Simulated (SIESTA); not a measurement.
CuO (Tenorite) in SIESTA: the effect of functional

The system is CuO (Tenorite).

```xyz
4
Lattice="2.3418 -1.7113 0.0000 2.3418 1.7113 0.0000 -0.8500 0.0000 5.0579" Properties=species:S:1:pos:R:3 pbc="T T T"
Cu    0.7459   -0.8557    2.5289
Cu    1.1709    0.8557    0.0000
O     1.7043    0.2793    3.7934
O     2.1293   -0.2793    1.2645
```

Alike in all runs:

| Property | Result |
| --- | --- |
| Program | SIESTA 5.4.2 |
| Task | single point |
| Basis | DZP (energy shift 0.003 Ry; two zetas on semicore shells) |
| Grid cutoff | 800 Ry |
| Energy shift | 0.003 Ry |
| k mesh | 10 × 10 × 5 |
| Occupations | fermi-dirac, width 0.05 eV |
| Spin | no spin polarisation |

```csv
functional,potentials or basis,pressure (GPa),largest force (eV/Å)
LDA,PseudoDojo 0.4 standard (LDA files),-8.0,0.31
PBEsol,PseudoDojo 0.4 standard (PBEsol files),-1.5,0.21
AM05,PseudoDojo 0.4 standard (PBEsol files),-1.3,0.22
WC,PseudoDojo 0.4 standard (PBEsol files),-1.1,0.20
PW91,PseudoDojo 0.4 standard (PBE files),6.2,0.12
revPBE,PseudoDojo 0.4 standard (PBE files),11.0,0.03
RPBE,PseudoDojo 0.4 standard (PBE files),?,?
BLYP,PseudoDojo 0.4 standard (PBE files),13.6,0.08
```

Q: What does the run with functional RPBE give?

A: Pressure 12.5 GPa; largest force 0.01 eV/Å.

Caveats: short orbitals over semicore shells can move pressures by several GPa; the basis of atomic orbitals isn't converged, which shifts pressures, moduli and gaps; the run has no spin polarisation; the potentials were made for another functional, which shifts forces and pressure (some runs).

Runs at the PBE level aren't shown here.

Time and hardware: 8 timed runs behind this (inputs of 4 atoms) took 54 to 60 s of wall time each (median 56 s), on one thread of Intel Xeon Platinum 8488C (Sapphire Rapids). For example: LDA single point, 54 s; PBEsol single point, 54 s; WC single point, 56 s; AM05 single point, 56 s; RPBE single point, 59 s; BLYP single point, 60 s. Launch command of the longest: `siesta < CuO.fdf > CuO.out 2>&1`. This isn't a like-for-like benchmark. The hosts were shared with other jobs.
